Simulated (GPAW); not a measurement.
Runs of GPAW 26.7.0 on InTe. It takes space group Fm-3m (No. 225, cubic). Conventional cell: a = 6.160 Å, b = 6.160 Å, c = 6.160 Å, α = 90.00°, β = 90.00°, γ = 90.00°. Te (site symmetry m-3m) is surrounded by 6 In at 3.08 Å. Around In (site symmetry m-3m) lie 6 Te at 3.08 Å. 

| task | level | potentials or basis | spin | k mesh | cutoff (eV) | eigensolver | band path | band points | spin axis theta (degrees) | spin axis phi (degrees) | pressure (GPa) | V0 of scaled cells (Å³/atom) | B0 (GPa) |
| --- | --- | --- | --- | --- | --- | --- | --- | --- | --- | --- | --- | --- | --- |
| band structure | TASK | GPAW PAW data sets (gpaw-data 1.2.1), pw | SOC, no magnetisation | 6 × 6 × 6 | 600 | - | GXWKGLUWLK,UX | 60 | 90 | 45 | 6.1 | - | - |
| equation of state | AM05 | PAW data sets generated in the run's folder for this functional, pw | off | 6 × 6 × 6 | 600 | - | - | - | - | - | - | 29.20 | (a) |
| equation of state | PBE+D4 | GPAW PAW data sets (gpaw-data 1.2.1), pw | off | 6 × 6 × 6 | 600 | - | - | - | - | - | - | 29.36 | (b) |
| equation of state | LDA | PAW data sets generated in the run's folder for this functional, pw | off | 6 × 6 × 6 | 600 | - | - | - | - | - | - | 28.15 | 53 |
| one-shot levels on a semilocal density | LDA | the program's PAW data sets (release 1.2.1) made for this functional, pw | off | 5 × 5 × 5 | 500 | - | - | - | - | - | -2.4 | - | - |
| equation of state | LDA | the program's PAW data sets (release 1.2.1) made for this functional, pw | off | 6 × 6 × 6 | 600 | - | - | - | - | - | - | 28.15 | 53 |

Alike in all rows: cell as given; smearing fermi-dirac 0.05 eV.

Question: Estimate the missing entries.

Answer: (a) 44; (b) 45.

Caveats: spin-orbit coupling was added after a scalar SCF, so levels and gaps hold it while energy, forces, pressure and moments don't (some runs); this program's spin-orbit splittings come out too wide for heavy elements (some runs); the PAW data sets were made with another functional, which shifts forces and pressure a little (some runs); the cutoff is short for stress and forces, so pressures can be off by a GPa or more (some runs); one-shot exact exchange on a metal's smeared states is rough (some runs).

Timing: 6 timed runs behind this (inputs of 2 atoms) took 51 s to 8.7 min of wall time each (median 59 s), on one thread of Arm Neoverse V2. For example: LDA equation of state (2 runs), 51 to 53 s each; PBE+D4 equation of state, 56 s; AM05 equation of state, 61 s; TASK band structure, 1.7 min. Each time covers all that its run computed. The hosts were shared with other jobs.
